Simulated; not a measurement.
Relaxing rhenium (hcp)

Method: DFT, LDA (PW92), plane waves (420 eV) with PAW, scalar-relativistic. (PAW data from PBE, frozen cores regenerated.)

k-point mesh 13×13×7, Fermi-Dirac smearing 0.1 eV, no spin polarisation. Cell and atoms relax.

Starting structure:

```yaml
crystal:
  lattice:
    - [2.7607987292, 0.0, 0.0]
    - [-1.3803993646, 2.3909218342, 0.0]
    - [0.0, 0.0, 4.4582]
  atoms:
    - { symbol: Re, position: [0.3333333333, 0.6666666667, 0.25] }
    - { symbol: Re, position: [0.6666666667, 0.3333333333, 0.75] }
hamiltonian:
  xc: lda
  pseudopotentials:
    kind: paw
    paw:
      Re: "pseudopotentials/Re.paw"
basis:
  ecutwfc: 420
  fft_grid_basis: typed
kpoints:
  mp_grid: { grid: [13, 13, 7], shift: [0, 0, 0] }
magnetization:
  spin_polarized: false
scf:
  occupations: { method: fermi_dirac, width: 0.1 }
relax:
  max_steps: 60
  f_tol: 0.01
  cell: {}
```

**Question.** What cell does the relaxation end in?

**Answer.** P6_3/mmc with a = 2.739 Å, c = 4.412 Å (c/a = 1.611); 14.33 Å³ per atom against 14.71 at the start (-2.6 %).

**Question.** How much energy does the relaxation gain?

**Answer.** 12.3 meV per atom.

Path of the relaxation (the plane waves are chosen anew near the end, which can shift the energy a little):

| step | E − E(final) (meV/atom) | V (Å³/atom) | P (GPa) | max force (eV/Å) |
| --- | --- | --- | --- | --- |
| 0 | 12.25 | 14.714 | -10.00 | 0.000 |
| 1 | -0.08 | 14.375 | -1.16 | 0.000 |
| 2 | -0.27 | 14.332 | 0.06 | 0.000 |
| 3 | -0.27 | 14.334 | 0.00 | 0.000 |
| 4 | 0.00 | 14.334 | -0.01 | 0.000 |

Timing: the run behind this (2 atoms in its input) took 19 s (wall time) on 2 threads (processor not recorded). The program was a development build.
